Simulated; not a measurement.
# ZrTiN2: the effect of exact exchange

ZrTiN2:

```
Zr Ti N
1.0
     1.57391    0.90870    5.11815
    -1.57391    0.90870    5.11815
     0.00000   -1.81740    5.11815
Zr Ti N
1 1 2
Cartesian
  0.0000 0.0000 7.6772
  0.0000 0.0000 0.0000
  0.0000 0.0000 3.9357
  0.0000 0.0000 11.4187
```

The cell comes from a database or a generator and needn't be the stable form of this composition.

Alike in all runs:

```yaml
Program: an electronic-structure code
Task: single point
Functional: HSE06 form with a typed share of exact exchange
Potentials_or_basis: built-in PAW
Cutoff: "420 eV (not typed: the program's choice for these potentials)"
k_mesh: 5 × 5 × 5
Occupations: fermi-dirac, width 0.05 eV
Spin: no spin polarisation
```

```tsv
exact exchange	pressure (GPa)	largest force (eV/Å)
0.25	?	?
0.3	-11.1	0.12
0.4	-13.6	0.09
0.5	-16.1	0.05
```

Problem. What does the run with exact exchange 0.25 give?

Solution. Pressure -9.8 GPa; largest force 0.14 eV/Å.

Worked out: A straight line through the other rows of the pressure, of slope -25 GPa per unit of exact exchange, extrapolates to -9.8 GPa, against the run's -9.8. A straight line through the other rows of the largest force, of slope -0.35 eV/Å per unit of exact exchange, extrapolates to 0.14 eV/Å, against the run's 0.14.

Caveats: all runs use coarse meshes; the PAW data sets come from PBE, with cores solved anew for the run's functional, which leaves a small shift of forces and pressure; the thresholds are loose for stress.

Run times: 4 timed runs behind this (inputs of 4 atoms) took 47 to 55 s of wall time each, on 2 threads of Intel Xeon at 2.7 GHz. Launch command: `dft run input.yaml --threads 2 --pin off --max-ram 5632MiB --backend cpu --events-out ev --progress --plain --runs-dir out`. The hosts were shared, so the times are rough. The program was a development build.
